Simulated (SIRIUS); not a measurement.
The system is TiSi.

```
Ti Si
1.0
     3.79895    0.00000    0.00000
     0.00000    1.80670    2.13948
     0.00000   -1.80670    2.13948
Ti Si
1 1
Direct
  0.00000 0.04484 0.04484
  0.50000 0.55666 0.55666
```

The cell comes from a database or a generator and needn't be the stable form of this composition.

```yaml
Program: SIRIUS 7.10.0
Task: single point
Functional: PBEsol
Potentials_or_basis: PseudoDojo 0.4.1 PBEsol standard (scalar relativistic)
Cutoff: 1152 eV
Density_cutoff: 4606 eV
k_mesh: 7 × 10 × 10
Occupations: fermi-dirac, width 0.05 eV
Spin: no spin polarisation
```

On this cell: pressure -4.5 GPa; largest force 0.042 eV/Å; band gap on the k mesh none (metal or under the smearing width).

The same run follows on a disturbed copy (atoms moved at random, drawn with an rms of 0.05 Å):

```
Ti Si
1.0
     3.79895    0.00000    0.00000
     0.00000    1.80670    2.13948
     0.00000   -1.80670    2.13948
Ti Si
1 1
Direct
  0.00184 0.04529 0.05944
  0.50296 0.55585 0.56563
```

What changes?

The energy (extrapolated to zero smearing) moves by -0.1 meV/atom; pressure -4.5 GPa; largest force 0.068 eV/Å; band gap on the k mesh none (metal or under the smearing width).

Forces in eV/Å, atoms in the order of the input:
```
Ti   0.035  0.050  0.030
Si  -0.035 -0.050 -0.030
```

Stress tensor (GPa, compression positive):
```
-3.89  0.01  0.01
 0.01 -4.22  0.00
 0.01  0.00 -5.47
```

Time and hardware: of two timed runs behind this (PBEsol single point; inputs of 2 atoms), the shorter took 91 s of wall time and the longer 4.2 min, on one thread of Arm Neoverse V2. The hosts were shared with other jobs, which can slow a run.
